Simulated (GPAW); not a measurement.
# FeI2 (P-3m1) in GPAW: further runs

Runs on FeI2. Level: PBE. Tasks: single point.

Program: GPAW 26.7.0. These are calculated values, not measurements. Logs are shortened: lines on timing, memory, paths and dates and some standing lists are left out, and cuts for length are marked. The log counts tension as positive stress, the text compression.

## 1. Starting point

It takes space group P-3m1 (No. 164, trigonal). Conventional cell: a = 4.040 Å, b = 4.040 Å, c = 6.750 Å, α = 90.00°, β = 90.00°, γ = 120.00°. Around I (site symmetry 3m) lie 3 Fe at 2.88 Å. Around Fe (site symmetry -3m) lie 6 I at 2.88 Å.

## 2. Single point, PBE, collinear spin, ferromagnetic start

run.py reads:

```python
from ase import Atoms
from ase.dft.bandgap import bandgap
from ase.io import write
from ase.units import GPa
from gpaw import GPAW, PW

atoms = Atoms(['I', 'I', 'Fe'],
              cell=[[4.04, 0.0, 0.0],
                    [-2.02, 3.4987426313, 0.0],
                    [0.0, 0.0, 6.75]],
              scaled_positions=[[0.6666666667, 0.3333333333, 0.75],
                                [0.3333333333, 0.6666666667, 0.25],
                                [0.0, 0.0, 0.0]],
              pbc=True)
atoms.set_initial_magnetic_moments([0.0, 0.0, 3.0])

calc = GPAW(mode=PW(600),
            xc='PBE',
            kpts={'size': (8, 8, 4), 'gamma': True},
            occupations={'name': 'methfessel-paxton', 'order': 0, 'width': 0.012},
            nbands=23,
            convergence={'density': 1e-05, 'energy': 1e-05},
            maxiter=150,
            txt='gpaw.txt')
atoms.calc = calc
energy = atoms.get_potential_energy()
forces = atoms.get_forces()
stress = atoms.get_stress()
calc.write('gs.gpw')
write('result.traj', atoms)
print(f'Energy: {energy:.6f} eV')
print('Forces (eV/A):')
print(forces.round(4))
print('Stress (GPa):', (stress / GPa).round(3))
print('Moments:', calc.get_magnetic_moments().round(3))
print('Fermi level:', round(calc.get_fermi_level(), 4), 'eV')
print(f'Gap: {bandgap(calc)[0]:.4f} eV, direct: {bandgap(calc, direct=True)[0]:.4f} eV')
```

Potentials or basis: GPAW PAW data sets (gpaw-data 1.2.1), pw.

Command:

```
> OMP_NUM_THREADS=1 python run.py
```

gpaw.txt:

```text
__  _  _
 | _ |_)|_||  |
 |__||  | ||/\| - 26.7.0

Input parameters:
  mode=PW(ecut=600.0),
  convergence={'density': 1e-05, 'energy': 1e-05},
  kpts=MonkhorstPack(size=(8, 8, 4), gamma=True),
  maxiter=150,
  nbands=23,
  occupations=Occupations(name='methfessel-paxton', order=0, width=0.012),
  xc=XC(name='PBE')

Diagonalizing LCAO Hamiltonian
Converting LCAO to pw mode

             I

         I

       Fe

Atoms  # Å, Bohr magnetons
|   | symbol |         x |        y |        z |    initial magnetic moments |
|---|--------|-----------|----------|----------|-----------------------------|
| 0 |      I |  2.020000 | 1.166248 | 5.062500 | ( 0.0000,  0.0000,  0.0000) |
| 1 |      I | -0.000000 | 2.332495 | 1.687500 | ( 0.0000,  0.0000,  0.0000) |
| 2 |     Fe |  0.000000 | 0.000000 | 0.000000 | ( 0.0000,  0.0000,  3.0000) |

Unit cell  # Å
| periodic |         x |        y |        z |  lengths |     angles |
|----------|-----------|----------|----------|----------|------------|
|      yes |  4.040000 | 0.000000 | 0.000000 | 4.040000 |  90.000000 |
|      yes | -2.020000 | 3.498743 | 0.000000 | 4.040000 |  90.000000 |
|      yes |  0.000000 | 0.000000 | 6.750000 | 6.750000 | 120.000000 |

Number of symmetries: 12
Symmetry operations  # r_c * U_cc + t_c -> r_c
|    | kind |            matrix            |
|----|------|------------------------------|
|  0 |  σ   |  1, 1, 0,  0,-1, 0,  0, 0, 1 |
|  1 |  S6  |  1, 1, 0, -1, 0, 0,  0, 0,-1 |
|  2 |  E   |  1, 0, 0,  0, 1, 0,  0, 0, 1 |
|  3 |  C2  |  1, 0, 0, -1,-1, 0,  0, 0,-1 |
|  4 |  C2  |  0, 1, 0,  1, 0, 0,  0, 0,-1 |
|  5 |  C3  |  0, 1, 0, -1,-1, 0,  0, 0, 1 |
|  6 |  S6  |  0,-1, 0,  1, 1, 0,  0, 0,-1 |
|  7 |  σ   |  0,-1, 0, -1, 0, 0,  0, 0, 1 |
|  8 |  σ   | -1, 0, 0,  1, 1, 0,  0, 0, 1 |
|  9 |  i   | -1, 0, 0,  0,-1, 0,  0, 0,-1 |
| 10 |  C3  | -1,-1, 0,  1, 0, 0,  0, 0, 1 |
| 11 |  C2  | -1,-1, 0,  0, 1, 0,  0, 0,-1 |

BZ-sampling:
  Number of BZ points: 256
  Number of IBZ points: 35

  Monkhorst-Pack size: [8, 8, 4]
  Monkhorst-Pack shift: [0.0625, 0.0625, 0.125]

K-points  # in reciprocal-cell coordinates
|     |                                coordinates |     weight |
|-----|--------------------------------------------|------------|
|   0 | (  0.00000000,   0.00000000,   0.00000000) | 0.00390625 |
|   1 | (  0.00000000,   0.00000000,   0.25000000) | 0.00781250 |
|   2 | (  0.00000000,   0.00000000,   0.50000000) | 0.00390625 |
|   3 | (  0.12500000,   0.00000000,  -0.25000000) | 0.02343750 |
|   4 | (  0.12500000,   0.00000000,   0.00000000) | 0.02343750 |
|   5 | (  0.12500000,   0.00000000,   0.25000000) | 0.02343750 |
|   6 | (  0.12500000,   0.00000000,   0.50000000) | 0.02343750 |
|   7 | (  0.25000000,  -0.12500000,   0.00000000) | 0.02343750 |
|   8 | (  0.25000000,  -0.12500000,   0.25000000) | 0.04687500 |
|   9 | (  0.25000000,  -0.12500000,   0.50000000) | 0.02343750 |
| ... |                                            |            |
|  34 | (  0.50000000,   0.50000000,   0.50000000) | 0.01171875 |

Plane wave coefficients: 3204
Cutoff: 600.0 eV

Spin-components: 2 (collinear spins)
Bands:           23
Projectors:      16
Spin-degeneracy: 1
Datatype:        complex128

Parallelization:
  kpt:    1
  domain: 1
  band:   1

Density:
  Valence electrons: 22.0
  Components: 2
  Grid points: [24 24 40]
  Charge: 0.0  # |e|

Potential:
  Grid points: [24 24 40]

species:
  I:
    name:    Iodine
    Z:       53.0
    valence: 7
    core:    46
    charge:  0.0  # [|e|]
    compensation charges:
      type: gauss
      rc: 0.37  # [Å]
      lmax: 2
    cutoffs:
      filter: 2.06  # [Å]
      core: 2.90  # [Å]
    projectors
    | kind |    occ | energy [eV] | rcut [Å] |
    |------|--------|-------------|----------|
    |   5s |  2.000 |     -17.382 |    1.164 |
    |   5p |  5.000 |      -7.088 |    1.164 |
    |    s |        |       9.829 |    1.164 |
    |    p |        |      20.123 |    1.164 |
    |    d |        |       0.000 |    1.164 |

    Using partial waves for I as LCAO basis

  Fe:
    name:    Iron
    Z:       26.0
    valence: 8
    core:    18
    charge:  0.0  # [|e|]
    compensation charges:
      type: gauss
      rc: 0.33  # [Å]
      lmax: 2
    cutoffs:
      filter: 2.06  # [Å]
      core: 2.67  # [Å]
    projectors
    | kind |    occ | energy [eV] | rcut [Å] |
    |------|--------|-------------|----------|
    |   4s |  2.000 |      -5.291 |    1.164 |
    |   4p |  0.000 |      -1.326 |    1.058 |
    |   3d |  6.000 |      -7.505 |    1.058 |
    |    s |        |      21.920 |    1.164 |
    |    p |        |      25.885 |    1.058 |
    |    d |        |      19.706 |    1.058 |

    Using partial waves for Fe as LCAO basis

Reference energy: -421701.045933  # eV

eigensolver:
  PPCG
  Converge bands: occupied
  niter=2

density mixing:
  MSR1-Mixer
  Pratt-step length: 0.05
  Maximum mixing coefficient: 0.75
  Old densities: 10
  SVD Regularization: 0.005
  Good broyden scale: 1.0
  Trust region scale: 1.0
  Backstep threshold: 4.0
  History deletion threshold: 6.0
  Fourier metric: weight=20.0, sigma=0.015

occupation numbers:
  Methfessel-Paxton:
    width: 0.0120  # eV
    order: 0

poisson solver:
  ecut: 4800.0  # eV

xc functional:
  name: PBE with 2 nearest neighbor stencil

convergence criteria:
- Maximum integral of absolute [dens]ity change: 1e-05 electrons / valence electron
- Maximum [total energy] change in last 3 cyles: 1e-05 eV / valence electron
- Maximum integral of absolute [eigenst]ate change: 4e-08 eV^2 / valence electron
maximum number of iterations: 150

SCF iterations
|iter     | |      energy | eigst |  dens |  magmom |
|---------|-|-------------|-------|-------|---------|
|iter:   1| |  -12.442488 | -0.32 |       |  +3.0019|
|iter:   2| |  -12.034293 | -2.00 | -0.88 |  +2.9934|
|iter:   3| |  -12.039218 | -3.43 | -1.04 |  +3.0567|
|iter:   4| |  -12.115750 | -2.75 | -1.08 |  +3.3595|
|iter:   5| |  -12.194771 | -3.16 | -1.26 |  +3.6800|
|iter:   6| |  -12.205205 | -2.78 | -1.45 |  +3.8904|
|iter:   7| |  -12.217755 | -2.43 | -1.77 |  +4.1117|
|iter:   8| |  -12.221115 | -3.82 | -1.86 |  +4.1024|
|iter:   9| |  -12.226605 | -3.63 | -1.95 |  +4.0696|
|iter:  10| |  -12.227225 | -3.95 | -2.14 |  +4.0308|
|iter:  11| |  -12.227139 | -5.21 | -2.43 |  +4.0337|
|iter:  12| |  -12.226972 | -4.16 | -2.49 |  +4.0127|
|iter:  13| |  -12.226911 | -5.18 | -2.74 |  +4.0037|
|iter:  14| |  -12.226935c| -5.82 | -3.24 |  +4.0002|
|iter:  15| |  -12.226934c| -6.33 | -3.68 |  +4.0002|
|iter:  16| |  -12.226938c| -7.29 | -4.01 |  +4.0000|
|iter:  17| |  -12.226938c| -7.51c| -4.55 |  +4.0000|
|iter:  18| |  -12.226938c| -8.29c| -5.29c|  +4.0000|

Converged in 18 steps
Energy contributions relative to reference atoms: (reference = -421701.045933)

Energy contributions:
  Kinetic:          23.848534
  Coulomb:         -20.859438
  Zero:             -0.064422
  External:          0.000000
  Xc:              -15.151557
  Entropy:          -0.000110
  Spinorbit:         0.000000
  ----------------------------
  Free energy:     -12.226993
  Extrapolated:    -12.226938

dipole moment: (-4.846250, -8.393952, -16.194153)  # |e|*Ang

Total magnetic moment: (0.000000, 0.000000, 3.999992)

Local magnetic moments
|        x |        y |        z |
|----------|----------|----------|
| 0.000000 | 0.000000 | 0.128817 |  # I    0
| 0.000000 | 0.000000 | 0.128817 |  # I    1
| 0.000000 | 0.000000 | 3.330259 |  # Fe   2

Fermi level: 4.510
Eigenvalues  # (at kpt = [0.000, 0.000, 0.000])
| band index |      eig [eV] | occ [0-1] |      eig [eV] | occ [0-1] |
|------------|---------------|-----------|---------------|-----------|
|          0 |        -9.071 |     1.000 |        -8.908 |     1.000 |
|        ... |               |           |               |           |
|          4 |         0.534 |     1.000 |         2.311 |     1.000 |
|          5 |         1.354 |     1.000 |         3.399 |     1.000 |
|          6 |         1.535 |     1.000 |         3.495 |     1.000 |
|          7 |         1.535 |     1.000 |         3.495 |     1.000 |
|          8 |         3.241 |     1.000 |         4.233 |     1.000 |
|          9 |         3.326 |     1.000 |         4.234 |     1.000 |
|         10 |         3.326 |     1.000 |         4.757 |     0.000 |
|         11 |         3.906 |     1.000 |         5.812 |     0.000 |
|         12 |         3.906 |     1.000 |         5.813 |     0.000 |
|         13 |         7.095 |     0.000 |         7.597 |     0.000 |
|         14 |         8.405 |     0.000 |         8.592 |     0.000 |
|         15 |        10.499 |     0.000 |        10.906 |     0.000 |
|         16 |        10.499 |     0.000 |        10.907 |     0.000 |
|         17 |        11.990 |     0.000 |        12.485 |     0.000 |
|         18 |        13.111 |     0.000 |        13.456 |     0.000 |
|        ... |               |           |               |           |
|         22 |        14.082 |     0.000 |        14.494 |     0.000 |

No gap
No difference between direct/indirect transitions

Forces  # eV/Ang
|        x |        y |        z |
|----------|----------|----------|
| -0.00000 | -0.00000 |  0.56094 |  # I    0
|  0.00000 |  0.00000 | -0.56094 |  # I    1
| -0.00000 |  0.00000 |  0.00000 |  # Fe   2

Stress tensor  # eV/Ang^3
|        x |        y |        z |
|----------|----------|----------|
| 0.005703 | 0.000000 | 0.000000 |
| 0.000000 | 0.005703 | 0.000000 |
| 0.000000 | 0.000000 | 0.008341 |

# Writing to gs.gpw (mode='')
```

Run time: 4.1 min. Hardware: 1 thread of Arm Neoverse N1, shared host; peak memory 0.29 GiB.

What came out:

| Quantity | Value |
| --- | --- |
| Free energy | -12.2270 eV |
| Pressure | -1.1 GPa |
| Largest force | 0.561 eV/Å |
| Band gap on the k mesh | none (metal or under the smearing width) |
| Net moment | 4.00 μB per cell |
| Site moments | I +0.13; Fe +3.33 μB |

Forces on the atoms (eV/Å):
```
I    0.000  0.000  0.561
I    0.000  0.000 -0.561
Fe   0.000  0.000  0.000
```

Levels at points of the mesh, in eV from the Fermi level:
Spin up:
| k point | band 11 | band 12 | band 13 | band 14 | band 15 | band 16 |
| --- | --- | --- | --- | --- | --- | --- |
| (0.00, 0.00, 0.00) | -1.18 | -0.60 | -0.60 | 2.59 | 3.90 | 5.99 |
| (0.00, 0.00, 0.50) | -1.33 | -0.44 | -0.44 | 3.93 | 4.04 | 5.76 |
| (0.50, 0.50, 0.00) | -2.58 | -1.24 | -0.61 | 2.57 | 4.29 | 4.92 |
| (0.50, 0.50, 0.50) | -2.34 | -0.98 | -0.94 | 2.19 | 3.97 | 4.82 |
Spin down:
| k point | band 6 | band 7 | band 8 | band 9 | band 10 | band 11 | band 12 | band 13 |
| --- | --- | --- | --- | --- | --- | --- | --- | --- |
| (0.00, 0.00, 0.00) | -1.11 | -1.01 | -1.01 | -0.28 | -0.28 | 0.25 | 1.30 | 1.30 |
| (0.00, 0.00, 0.50) | -2.13 | -1.16 | -1.16 | -0.28 | -0.28 | 0.31 | 1.43 | 1.43 |
| (0.50, 0.50, 0.00) | -2.62 | -2.41 | -2.27 | -0.35 | 0.18 | 0.49 | 1.16 | 1.28 |
| (0.50, 0.50, 0.50) | -2.47 | -2.25 | -2.17 | -0.37 | 0.17 | 0.49 | 1.08 | 1.41 |

Caveat: the cell's inner coordinates are idealised or old, which leaves forces on the atoms; this functional lacks dispersion, which binds the layers, so the pressure and a relaxed spacing across them are unreliable; semilocal functionals often make such compounds metallic where correlation or magnetic order opens a gap, which also shifts bond lengths. Spin-orbit coupling is left out, which matters for the levels of I.

## 3. Single point, PBE, collinear spin, ferromagnetic start

Changes to run.py since step 2:

```diff
@@ -19,3 +19,3 @@
             kpts={'size': (8, 8, 4), 'gamma': True},
-            occupations={'name': 'methfessel-paxton', 'order': 0, 'width': 0.012},
+            occupations={'name': 'methfessel-paxton', 'order': 0, 'width': 0.014},
             nbands=23,
```

Potentials or basis: GPAW PAW data sets (gpaw-data 1.2.1), pw.

Command:

```
> OMP_NUM_THREADS=1 python run.py
```

Wall time 4.1 min (1 thread of Arm Neoverse N1, shared host); peak memory 0.29 GiB.

Results (log left out):

```yaml
Free_energy: -12.2270 eV
Pressure: -1.1 GPa
Largest_force: 0.561 eV/Å
Band_gap_on_the_k_mesh: none (metal or under the smearing width)
Net_moment: 4.00 μB per cell
Site_moments: I +0.13; Fe +3.33 μB
```

Forces on the atoms (eV/Å):
```
I    0.000  0.000  0.561
I    0.000  0.000 -0.561
Fe   0.000  0.000  0.000
```

Stress tensor (GPa, compression positive):
```
-0.91  0.00  0.00
 0.00 -0.91  0.00
 0.00  0.00 -1.34
```

Levels at points of the mesh, in eV from the Fermi level:
Spin up:
```tsv
k point	band 10	band 11	band 12	band 13	band 14	band 15	band 16	band 17
(0.00, 0.00, 0.00)	-1.18	-1.18	-0.60	-0.60	2.58	3.89	5.99	5.99
(0.00, 0.00, 0.50)	-1.33	-1.33	-0.44	-0.44	3.92	4.04	5.76	5.76
(0.50, 0.50, 0.00)	-2.74	-2.58	-1.24	-0.61	2.57	4.28	4.92	5.92
(0.50, 0.50, 0.50)	-2.43	-2.34	-0.98	-0.94	2.19	3.97	4.82	5.69
```
Spin down:
| k point | band 5 | band 6 | band 7 | band 8 | band 9 | band 10 | band 11 | band 12 | band 13 | band 14 |
| --- | --- | --- | --- | --- | --- | --- | --- | --- | --- | --- |
| (0.00, 0.00, 0.00) | -2.20 | -1.11 | -1.02 | -1.02 | -0.28 | -0.28 | 0.25 | 1.30 | 1.30 | 3.09 |
| (0.00, 0.00, 0.50) | -2.13 | -2.13 | -1.16 | -1.16 | -0.28 | -0.28 | 0.31 | 1.43 | 1.43 | 4.25 |
| (0.50, 0.50, 0.00) | -3.19 | -2.62 | -2.41 | -2.27 | -0.35 | 0.18 | 0.49 | 1.16 | 1.28 | 3.37 |
| (0.50, 0.50, 0.50) | -2.57 | -2.47 | -2.25 | -2.17 | -0.37 | 0.17 | 0.49 | 1.07 | 1.40 | 2.88 |

Caveat: the cell's inner coordinates are idealised or old, which leaves forces on the atoms; this functional lacks dispersion, which binds the layers, so the pressure and a relaxed spacing across them are unreliable; semilocal functionals often make such compounds metallic where correlation or magnetic order opens a gap, which also shifts bond lengths. The run has no spin-orbit coupling, so splittings on I are missing.

## 4. Single point, PBE, collinear spin, ferromagnetic start

run.py reads:

```python
from ase.dft.bandgap import bandgap
from ase.io import read, write
from ase.units import Bohr, GPa
from gpaw import GPAW, PW
from gpaw.elf import elf_from_dft_calculation

atoms = read('FeI2.xyz')
atoms.set_initial_magnetic_moments([0.0, 0.0, 3.0])

calc = GPAW(mode=PW(600),
            xc='PBE',
            kpts={'size': (8, 8, 4), 'gamma': True},
            occupations={'name': 'methfessel-paxton', 'order': 0, 'width': 0.015},
            nbands=23,
            convergence={'density': 1e-05, 'energy': 1e-05},
            maxiter=150,
            txt='gpaw.txt')
atoms.calc = calc
energy = atoms.get_potential_energy()
forces = atoms.get_forces()
stress = atoms.get_stress()
calc.write('gs.gpw')
write('result.traj', atoms)
print(f'Energy: {energy:.6f} eV')
print('Forces (eV/A):')
print(forces.round(4))
print('Stress (GPa):', (stress / GPa).round(3))
print('Moments:', calc.get_magnetic_moments().round(3))
print('Fermi level:', round(calc.get_fermi_level(), 4), 'eV')
print(f'Gap: {bandgap(calc)[0]:.4f} eV, direct: {bandgap(calc, direct=True)[0]:.4f} eV')

# fields on the real-space grid
write('density.cube', atoms, data=calc.get_pseudo_density() * Bohr**3)
write('potential.cube', atoms, data=calc.get_electrostatic_potential())
write('spin.cube', atoms, data=(calc.get_pseudo_density(spin=0) - calc.get_pseudo_density(spin=1)) * Bohr**3)
write('elf.cube', atoms, data=elf_from_dft_calculation(calc).data)
```

FeI2.xyz reads:

```xyz
3
Lattice="4.0400000000 0.0000000000 0.0000000000 -2.0200000000 3.4987426313 0.0000000000 0.0000000000 0.0000000000 6.7500000000" Properties=species:S:1:pos:R:3 pbc="T T T"
I      2.0200000002      1.1662475437      5.0625000000
I     -0.0000000002      2.3324950876      1.6875000000
Fe     0.0000000000      0.0000000000      0.0000000000
```

Command:

```
> OMP_NUM_THREADS=1 python run.py
```

It took 4.1 min on 1 thread of Arm Neoverse N1, shared host; peak memory 0.29 GiB.

The run converged. Its results:

| Quantity | Value |
| --- | --- |
| Free energy | -12.2270 eV |
| Pressure | -1.1 GPa |
| Largest force | 0.561 eV/Å |
| Band gap on the k mesh | none (metal or under the smearing width) |
| Net moment | 4.00 μB per cell |
| Site moments | I +0.13; Fe +3.33 μB |

Forces in eV/Å, atoms in the order of the input:
```
I    0.000  0.000  0.561
I    0.000  0.000 -0.561
Fe   0.000  0.000  0.000
```

Stress tensor (GPa, compression positive):
```
-0.91  0.00  0.00
 0.00 -0.91  0.00
 0.00  0.00 -1.34
```

Levels at points of the mesh, in eV from the Fermi level:
Spin up:
| k point | band 10 | band 11 | band 12 | band 13 | band 14 | band 15 | band 16 | band 17 |
| --- | --- | --- | --- | --- | --- | --- | --- | --- |
| (0.00, 0.00, 0.00) | -1.19 | -1.19 | -0.60 | -0.60 | 2.58 | 3.89 | 5.99 | 5.99 |
| (0.00, 0.00, 0.50) | -1.33 | -1.33 | -0.44 | -0.44 | 3.92 | 4.04 | 5.75 | 5.75 |
| (0.50, 0.50, 0.00) | -2.74 | -2.58 | -1.24 | -0.61 | 2.57 | 4.28 | 4.92 | 5.92 |
| (0.50, 0.50, 0.50) | -2.43 | -2.34 | -0.98 | -0.94 | 2.19 | 3.97 | 4.82 | 5.69 |
Spin down:
| k point | band 7 | band 8 | band 9 | band 10 | band 11 | band 12 |
| --- | --- | --- | --- | --- | --- | --- |
| (0.00, 0.00, 0.00) | -1.02 | -1.02 | -0.28 | -0.28 | 0.25 | 1.30 |
| (0.00, 0.00, 0.50) | -1.16 | -1.16 | -0.28 | -0.28 | 0.31 | 1.43 |
| (0.50, 0.50, 0.00) | -2.41 | -2.27 | -0.35 | 0.18 | 0.49 | 1.16 |
| (0.50, 0.50, 0.50) | -2.25 | -2.17 | -0.37 | 0.17 | 0.49 | 1.07 |

Caveat: the cell's inner coordinates are idealised or old, which leaves forces on the atoms; this functional lacks dispersion, which binds the layers, so the pressure and a relaxed spacing across them are unreliable; semilocal functionals often make such compounds metallic where correlation or magnetic order opens a gap, which also shifts bond lengths. The run has no spin-orbit coupling, so splittings on I are missing.

## 5. Overview

| smearing | gap on the mesh (eV) | pressure (GPa) | moment (μB) | largest force (eV/Å) |
| --- | --- | --- | --- | --- |
| gaussian 0.012 eV | none | -1.1 | 4.00 | 0.56 |
| gaussian 0.014 eV | none | -1.1 | 4.00 | 0.56 |
| gaussian 0.015 eV | none | -1.1 | 4.00 | 0.56 |

Alike in all rows: task single point; level PBE; potentials or basis GPAW PAW data sets (gpaw-data 1.2.1), pw; spin collinear, ferromagnetic start; cell as given; k mesh 8 × 8 × 4; cutoff (eV) 600.

Every run on the cell as given and a fine mesh finds a metal.

Caveats: the cell's inner coordinates are idealised or old, which leaves forces on the atoms; this functional lacks dispersion, which binds the layers, so the pressure and a relaxed spacing across them are unreliable; semilocal functionals often make such compounds metallic where correlation or magnetic order opens a gap, which also shifts bond lengths.

Total energies depend on the potentials used, so only differences within one code and one set of settings carry meaning.
